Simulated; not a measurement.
The geometry is COD entry 9008553, unchecked; take it as a test cell.

An input for Th: DFT, PBE, all-electron PAW with datasets made for the crystal, scalar-relativistic.

```yaml
crystal:
  lattice:
    - [-2.055, 2.055, 2.055]
    - [2.055, -2.055, 2.055]
    - [2.055, 2.055, -2.055]
  atoms:
    - { symbol: Th, position: [0.0, 0.0, 0.0] }
kpoints:
  mp_grid: { grid: [14, 14, 14] }
  band_path:
    path:
      - [0.0, 0.0, 0.0]
      - [0.5, -0.5, 0.5]
      - [0.0, 0.0, 0.5]
      - [0.0, 0.0, 0.0]
      - [0.25, 0.25, 0.25]
      - [0.5, -0.5, 0.5]
      - [0.25, 0.25, 0.25]
      - [0.0, 0.0, 0.5]
    npoints: 8
scf:
  occupations: { method: fermi_dirac, width: 0.03 }
hamiltonian:
  xc: pbe
  pseudopotentials: { kind: all_electron, datasets: crystal }
output:
  forces: true
  stress: true
  eigenvalues: true
  efg: { contact_densities: true }
```

Set-up and iterations as logged by the program (the results part is left out, to be predicted):

```
hamiltonian.pseudopotentials.datasets: crystal makes datasets for this crystal and solves the spheres of its atoms anew in each pass: cutoff 280.0 eV, the density's 1120.0 eV; for an error of 0.50 meV an atom under PBE, 0.5 meV for the cell; an energy difference from a run of another recipe may be off by several times the error for the cell, under r2SCAN by more, where some 0.1 meV an atom stays at smaller errors; Th in spheres of 1.376 Å, 12 of its electrons in bands
band count auto-derived: 18 (N_el = 12.0; filled up to band 6; 10 by the electrons, moments and atoms)
Engine: dft
Pseudopotentials: kind: all_electron
Pseudopotential: Th, paw, valence charge 12, recommended cutoff 280 eV (normal), Koelling and Harmon's equation, gaussian nucleus
Functional definition: PBE
  parameter kappa = 0.804
  parameter beta = 0.06672455060314922
  exchange = pbe_x(kappa = kappa, mu = beta*pi^2/3)
  correlation = pbe_c(beta = beta)
Crystal: 1 atoms, lattice volume = 34.713 Å³
Basis set: ecut = 280 eV, 369 PW (Γ), exchange–correlation on 40×40×40 points (8 copies of the dense FFT grid, shifted against one another)
Bands: 18, of which v1, the nominal top of the filled ones, is band 6 counted from 1 (5 counted from 0)
Symmetry: 48 space group operations
Space group: Im-3m (ITA 229), of the structure as read, at distance tolerance 3.3e-5 Å
k-points: 104 of 2744
Non-local potential: Th, projectors of the file, l = 0: 2, l = 1: 2, l = 2: 1, l = 3: 2
PAW form: soft (Blöchl's): semilocal exchange-correlation on the pseudo side does not see the compensation charge
PAW one-centre angular grid: Th, 590 points (default); XC on its mesh's 1799 points in the sphere
Initial density: superposition of atomic densities (neutral atoms: chi_scale 0, normalization atom)
Initial wavefunctions: pseudopotential atomic-orbital guess
Functional: x = pbe(κ = 0.804, μ = 0.2195149727645171), c = pbe(β = 0.06672455060314922)
iter 1 solved again at ethr=2.51e-2 eV; its pass at ethr=1.00e-1 eV (dr2=3.01e0 eV) is discarded
SCF iter   1: F=—  HF=-719303.734533 eV  |F-HF|=—  |Δ(HF+E_count)|=         —  Δρ=8.44e-2  dr2=3.07e0  ethr=2.51e-2  ⟨swp⟩=2.0  Hψ=9392  notcnv=0
SCF iter   2: F=—  HF=-719303.223251 eV  |F-HF|=—  |Δ(HF+E_count)|=   5.11e-1  Δρ=5.19e-2  dr2=1.22e0  ethr=2.51e-2  ⟨swp⟩=2.0  Hψ=3744  notcnv=0
iter 3 solved again at ethr=1.66e-4 eV; its pass at ethr=1.02e-2 eV (dr2=1.99e-2 eV) is discarded
SCF iter   3: F=—  HF=-719302.601996 eV  |F-HF|=—  |Δ(HF+E_count)|=   6.21e-1  Δρ=9.88e-3  dr2=1.99e-2  ethr=1.66e-4  ⟨swp⟩=2.2  Hψ=10487  notcnv=0  defer=4
SCF iter   4: F=—  HF=-719302.621696 eV  |F-HF|=—  |Δ(HF+E_count)|=   1.97e-2  Δρ=3.90e-3  dr2=8.31e-3  ethr=1.66e-4  ⟨swp⟩=3.0  Hψ=4669  notcnv=0  defer=2
SCF iter   5: F=—  HF=-719302.619336 eV  |F-HF|=—  |Δ(HF+E_count)|=   2.36e-3  Δρ=7.56e-4  dr2=2.16e-4  ethr=6.93e-5  ⟨swp⟩=3.0  Hψ=4186  notcnv=0  defer=2
SCF iter   6: F=—  HF=-719302.619385 eV  |F-HF|=—  |Δ(HF+E_count)|=   4.90e-5  Δρ=3.18e-4  dr2=3.09e-5  ethr=1.80e-6  ⟨swp⟩=3.0  Hψ=3924  notcnv=0  defer=2
SCF iter   7: F=—  HF=-719302.619383 eV  |F-HF|=—  |Δ(HF+E_count)|=   1.62e-6  Δρ=4.69e-5  dr2=8.91e-7  ethr=2.57e-7  ⟨swp⟩=2.2  Hψ=2567  notcnv=0  defer=2
SCF iter   8: F=—  HF=-719302.619384 eV  |F-HF|=—  |Δ(HF+E_count)|=   2.52e-7  Δρ=1.90e-5  dr2=6.21e-8  ethr=7.42e-9  ⟨swp⟩=3.6  Hψ=3182  notcnv=0  defer=2
SCF iter   9: F=-719302.619384 eV  HF=-719302.619384 eV  |F-HF|=3.49e-10  |Δ(HF+E_count)|=   1.75e-9  Δρ=2.08e-6  dr2=9.69e-10  ethr=5.18e-10  ⟨swp⟩=2.5  Hψ=2588  notcnv=0  defer=2
```

Q: What pressure will this run report?

A: -3.28 GPa (positive in compression).

Q: Is there a band gap?

A: none: bands cross the Fermi level, a metal.

A run of the calculation behind this took 12 s (wall time) on one thread of Intel Xeon Platinum 8488C (Sapphire Rapids), with a peak memory of 0.48 GiB. Launch command: `dft run input.yaml --threads 1 --pin off --max-ram 2048MiB --backend cpu --events-out ev --progress --plain --runs-dir out`. The host was shared, and the program was a development build.
